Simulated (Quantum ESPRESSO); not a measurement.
# Pa (I4/mmm) in Quantum ESPRESSO: reference runs

Reference runs on Pa: the cell as given and a disturbed copy.

Program: Quantum ESPRESSO 7.5. These are calculated values, not measurements. Logs are shortened: lines on timing, memory, paths and dates and some standing lists are left out, and cuts for length are marked.

## (1) Starting point

The structure is tetragonal, space group I4/mmm (No. 139). The conventional cell has a = 3.925 Å, b = 3.925 Å, c = 3.238 Å, α = 90.00°, β = 90.00°, γ = 90.00°. Around Pa (site symmetry 4/mmm) lie 10 Pa at 3.21 to 3.24 Å.

## (2) Single point, PBE

Input file pw.in:

```
&CONTROL
  calculation = 'scf'
  prefix = 'pwscf'
  outdir = './tmp'
  pseudo_dir = './pseudo'
  tprnfor = .true.
  tstress = .true.
  disk_io = 'low'
/
&SYSTEM
  ibrav = 0
  nat = 1
  ntyp = 1
  ecutwfc = 82
  nbnd = 18
  occupations = 'smearing'
  smearing = 'fd'
  degauss = 0.00367493
/
&ELECTRONS
  conv_thr = 2d-10
  electron_maxstep = 120
  mixing_beta = 0.5
/
ATOMIC_SPECIES
Pa   231.0359 Pa.upf
CELL_PARAMETERS angstrom
  -1.9625000000    1.9625000000    1.6190000000
   1.9625000000   -1.9625000000    1.6190000000
   1.9625000000    1.9625000000   -1.6190000000
ATOMIC_POSITIONS crystal
Pa     0.0000000000    0.0000000000    0.0000000000
K_POINTS automatic
11 11 11 0 0 0
```

Input file pp_density.in:

```
&INPUTPP
  prefix = 'pwscf'
  outdir = './tmp'
  filplot = 'density.dat'
  plot_num = 0
/
&PLOT
  nfile = 1
  filepp(1) = 'density.dat'
  iflag = 3
  output_format = 6
  fileout = 'density.cube'
/
```

Input file pp_potential.in:

```
&INPUTPP
  prefix = 'pwscf'
  outdir = './tmp'
  filplot = 'potential.dat'
  plot_num = 11
/
&PLOT
  nfile = 1
  filepp(1) = 'potential.dat'
  iflag = 3
  output_format = 6
  fileout = 'potential.cube'
/
```

Input file pp_elf.in:

```
&INPUTPP
  prefix = 'pwscf'
  outdir = './tmp'
  filplot = 'elf.dat'
  plot_num = 8
/
&PLOT
  nfile = 1
  filepp(1) = 'elf.dat'
  iflag = 3
  output_format = 6
  fileout = 'elf.cube'
/
```

Potentials or basis: unnamed-code NC SR PBE actinides with PseudoDojo.

The run is started by

```
$ OMP_NUM_THREADS=1 pw.x -in pw.in > pw.out
$ OMP_NUM_THREADS=1 pp.x -in pp_density.in > pp_density.out
$ OMP_NUM_THREADS=1 pp.x -in pp_potential.in > pp_potential.out
$ OMP_NUM_THREADS=1 pp.x -in pp_elf.in > pp_elf.out
```

pw.out:

```text
[... set-up lines left out ...]
     Self-consistent Calculation

     iteration #  1     ecut=    82.00 Ry     beta= 0.50
     Davidson diagonalization with overlap
     ethr =  1.00E-02,  avg # of iterations =  2.0

     total energy              =    -386.52170541 Ry
     estimated scf accuracy    <       0.41306525 Ry

     iteration #  2     ecut=    82.00 Ry     beta= 0.50
     Davidson diagonalization with overlap
     ethr =  1.80E-03,  avg # of iterations =  2.9

     total energy              =    -386.62577800 Ry
     estimated scf accuracy    <       0.02196627 Ry

     iteration #  3     ecut=    82.00 Ry     beta= 0.50
     Davidson diagonalization with overlap
     ethr =  9.55E-05,  avg # of iterations =  4.7

     total energy              =    -386.63310730 Ry
     estimated scf accuracy    <       0.00067879 Ry

     iteration #  4     ecut=    82.00 Ry     beta= 0.50
     Davidson diagonalization with overlap
     c_bands:  1 eigenvalues not converged
     ethr =  2.95E-06,  avg # of iterations =  5.5

     total energy              =    -386.63324858 Ry
     estimated scf accuracy    <       0.00004443 Ry

     iteration #  5     ecut=    82.00 Ry     beta= 0.50
     Davidson diagonalization with overlap
     c_bands:  2 eigenvalues not converged
     c_bands:  1 eigenvalues not converged
     ethr =  1.93E-07,  avg # of iterations =  3.3

     total energy              =    -386.63325676 Ry
     estimated scf accuracy    <       0.00000216 Ry

     iteration #  6     ecut=    82.00 Ry     beta= 0.50
     Davidson diagonalization with overlap
     ethr =  9.39E-09,  avg # of iterations =  3.7

     total energy              =    -386.63325716 Ry
     estimated scf accuracy    <       0.00000010 Ry

     iteration #  7     ecut=    82.00 Ry     beta= 0.50
     Davidson diagonalization with overlap
     ethr =  4.43E-10,  avg # of iterations =  3.9

     total energy              =    -386.63325720 Ry
     estimated scf accuracy    <          3.9E-09 Ry

     iteration #  8     ecut=    82.00 Ry     beta= 0.50
     Davidson diagonalization with overlap
     ethr =  1.68E-11,  avg # of iterations =  4.1

     total energy              =    -386.63325720 Ry
     estimated scf accuracy    <          5.6E-10 Ry

     iteration #  9     ecut=    82.00 Ry     beta= 0.50
     Davidson diagonalization with overlap
     ethr =  2.44E-12,  avg # of iterations =  4.0

     End of self-consistent calculation

     Number of k-points >= 100: set verbosity='high' to print the bands.

     the Fermi energy is    24.3616 ev

!    total energy              =    -386.63325720 Ry
     estimated scf accuracy    <          8.5E-11 Ry
     smearing contrib. (-TS)   =      -0.00149415 Ry
     internal energy E=F+TS    =    -386.63176306 Ry

     The total energy is F=E-TS. E is the sum of the following terms:
     one-electron contribution =    -139.30416845 Ry
     hartree contribution      =      70.66158135 Ry
     xc contribution           =     -41.65922327 Ry
     ewald contribution        =    -276.32995269 Ry

     convergence has been achieved in   9 iterations

     Forces acting on atoms (cartesian axes, Ry/au):

     atom    1 type  1   force =     0.00000000    0.00000000    0.00000000

     Total force =     0.000000     Total SCF correction =     0.000000

     Computing stress (Cartesian axis) and pressure

          total   stress  (Ry/bohr**3)                   (kbar)     P=       -8.36
   0.00000587   0.00000000   0.00000000            0.86        0.00        0.00
   0.00000000   0.00000587   0.00000000            0.00        0.86        0.00
   0.00000000   0.00000000  -0.00018226            0.00        0.00      -26.81

=------------------------------------------------------------------------------=
   JOB DONE.
=------------------------------------------------------------------------------=
```

It took 61 s on 1 thread of Intel Xeon 6975P-C (Granite Rapids), shared host; peak memory 0.14 GiB.

Results:

| Property | Result |
| --- | --- |
| Free energy | -5260.4134 eV |
| Pressure | -0.8 GPa |
| Band gap on the k mesh | none (metal or under the smearing width) |

Caveat: spin-orbit coupling is left out, which moves the levels of the heavy elements.

## (3) Single point, PBE (cell strained at random at fixed volume)

Input file pw.in:

```
&CONTROL
  calculation = 'scf'
  prefix = 'pwscf'
  outdir = './tmp'
  pseudo_dir = './pseudo'
  tprnfor = .true.
  tstress = .true.
  disk_io = 'nowf'
/
&SYSTEM
  ibrav = 0
  nat = 1
  ntyp = 1
  ecutwfc = 82
  nbnd = 18
  occupations = 'smearing'
  smearing = 'fd'
  degauss = 0.00367493
/
&ELECTRONS
  conv_thr = 2d-10
  electron_maxstep = 120
  mixing_beta = 0.5
/
ATOMIC_SPECIES
Pa   231.0359 Pa.upf
CELL_PARAMETERS angstrom
  -1.9488140000    1.8970040000    1.5738600000
   1.9780510000   -1.9803740000    1.7103580000
   1.9455040000    1.9770640000   -1.6749190000
ATOMIC_POSITIONS crystal
Pa    -0.0298700000   -0.0350100000   -0.0315840000
K_POINTS automatic
11 11 11 0 0 0
```

Potentials or basis: unnamed-code NC SR PBE actinides with PseudoDojo.

The run is started by

```
$ OMP_NUM_THREADS=1 pw.x -in pw.in > pw.out
```

pw.out:

```text
[... set-up lines left out ...]
     Self-consistent Calculation

     iteration #  1     ecut=    82.00 Ry     beta= 0.50
     Davidson diagonalization with overlap
     ethr =  1.00E-02,  avg # of iterations =  2.0

     total energy              =    -386.51836792 Ry
     estimated scf accuracy    <       0.41652062 Ry

     iteration #  2     ecut=    82.00 Ry     beta= 0.50
     Davidson diagonalization with overlap
     ethr =  1.81E-03,  avg # of iterations =  2.9

     total energy              =    -386.62379781 Ry
     estimated scf accuracy    <       0.02299041 Ry

     iteration #  3     ecut=    82.00 Ry     beta= 0.50
     Davidson diagonalization with overlap
     ethr =  1.00E-04,  avg # of iterations =  4.9

     total energy              =    -386.63128649 Ry
     estimated scf accuracy    <       0.00068462 Ry

     iteration #  4     ecut=    82.00 Ry     beta= 0.50
     Davidson diagonalization with overlap
     c_bands:  1 eigenvalues not converged
     c_bands:  1 eigenvalues not converged
     c_bands:  1 eigenvalues not converged
     c_bands:  1 eigenvalues not converged
     c_bands:  3 eigenvalues not converged
     c_bands:  1 eigenvalues not converged
[... 16 lines left out ...]
     c_bands:  1 eigenvalues not converged
     c_bands:  1 eigenvalues not converged
     ethr =  2.98E-06,  avg # of iterations =  6.3

     total energy              =    -386.63145418 Ry
     estimated scf accuracy    <       0.00004744 Ry

     iteration #  5     ecut=    82.00 Ry     beta= 0.50
     Davidson diagonalization with overlap
     ethr =  2.06E-07,  avg # of iterations =  3.2

     total energy              =    -386.63146505 Ry
     estimated scf accuracy    <       0.00000211 Ry

     iteration #  6     ecut=    82.00 Ry     beta= 0.50
     Davidson diagonalization with overlap
     c_bands:  1 eigenvalues not converged
     c_bands:  1 eigenvalues not converged
     ethr =  9.16E-09,  avg # of iterations =  4.0

     total energy              =    -386.63146553 Ry
     estimated scf accuracy    <       0.00000016 Ry

     iteration #  7     ecut=    82.00 Ry     beta= 0.50
     Davidson diagonalization with overlap
     ethr =  6.81E-10,  avg # of iterations =  3.4

     total energy              =    -386.63146555 Ry
     estimated scf accuracy    <          3.6E-09 Ry

     iteration #  8     ecut=    82.00 Ry     beta= 0.50
     Davidson diagonalization with overlap
     ethr =  1.58E-11,  avg # of iterations =  4.9

     total energy              =    -386.63146555 Ry
     estimated scf accuracy    <          8.5E-10 Ry

     iteration #  9     ecut=    82.00 Ry     beta= 0.50
     Davidson diagonalization with overlap
     ethr =  3.68E-12,  avg # of iterations =  3.8

     End of self-consistent calculation

     Number of k-points >= 100: set verbosity='high' to print the bands.

     the Fermi energy is    24.3553 ev

!    total energy              =    -386.63146555 Ry
     estimated scf accuracy    <          2.0E-10 Ry
     smearing contrib. (-TS)   =      -0.00144326 Ry
     internal energy E=F+TS    =    -386.63002229 Ry

     The total energy is F=E-TS. E is the sum of the following terms:
     one-electron contribution =    -139.19659809 Ry
     hartree contribution      =      70.60841492 Ry
     xc contribution           =     -41.65840612 Ry
     ewald contribution        =    -276.38343300 Ry

     convergence has been achieved in   9 iterations

     Forces acting on atoms (cartesian axes, Ry/au):

     atom    1 type  1   force =     0.00000000    0.00000000    0.00000000

     Total force =     0.000000     Total SCF correction =     0.000000

     Computing stress (Cartesian axis) and pressure

          total   stress  (Ry/bohr**3)                   (kbar)     P=       -5.82
   0.00012464  -0.00000912  -0.00009189           18.33       -1.34      -13.52
  -0.00000912   0.00005554   0.00022303           -1.34        8.17       32.81
  -0.00009189   0.00022303  -0.00029891          -13.52       32.81      -43.97

=------------------------------------------------------------------------------=
   JOB DONE.
=------------------------------------------------------------------------------=
```

It took 4.1 min on 1 thread of Intel Xeon 6975P-C (Granite Rapids), shared host; peak memory 0.45 GiB.

Results:

| Item | Value |
| --- | --- |
| Free energy | -5260.3891 eV |
| Pressure | -0.6 GPa |
| Band gap on the k mesh | none (metal or under the smearing width) |

Stress tensor (GPa, compression positive):
```
 1.83 -0.13 -1.35
-0.13  0.82  3.28
-1.35  3.28 -4.40
```

Levels at points of the mesh, in eV from the Fermi level:
| k point | band 7 | band 8 | band 9 | band 10 | band 11 | band 12 | band 13 | band 14 | band 15 | band 16 |
| --- | --- | --- | --- | --- | --- | --- | --- | --- | --- | --- |
| (0.00, 0.00, 0.00) | -16.54 | -16.49 | -16.10 | -4.66 | -0.37 | -0.31 | -0.04 | 0.50 | 1.87 | 1.96 |

Caveat: spin-orbit coupling is left out, which moves the levels of the heavy elements.
